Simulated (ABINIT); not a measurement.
The system is MnPt.

```
CELL_PARAMETERS angstrom
2.83000 0.00000 0.00000
0.00000 2.83000 0.00000
0.00000 0.00000 3.66000
ATOMIC_POSITIONS crystal
Pt 0.50000 0.50000 0.50000
Mn 0.00000 0.00000 0.00000
```

Base run:

- Program: ABINIT 10.8.3 (patched build)
- Functional: PBE
- Potentials or basis: JTH PAW PBE v2.0
- Cutoff: 544 eV
- k mesh: 9 × 9 × 7
- Occupations: fermi-dirac, width 0.05 eV
- Spin: collinear spin, ferromagnetic start
- Starting moments: [0.0, 4.0] μB

Its results: band gap on the k mesh none (metal or under the smearing width); net moment 4.17 μB per cell; site moments Pt +0.35; Mn +3.64 μB.

The run is repeated on the same cell with these changes: functional from PBE to rPW86PBE. What comes out?

Band gap on the k mesh none (metal or under the smearing width); net moment 4.04 μB per cell; site moments Pt +0.37; Mn +3.52 μB.

Caveats: spin-orbit coupling is left out, which moves the levels of the heavy elements.

Wall-clock times with 2 atoms in the input: PBE band structure, 4.4 min; rPW86PBE band structure, 6 min. They ran on one thread of Arm Neoverse N1. Launch command: `abinit run.abi > log 2>&1`. Each time covers all that its run computed. The hosts were shared with other jobs.
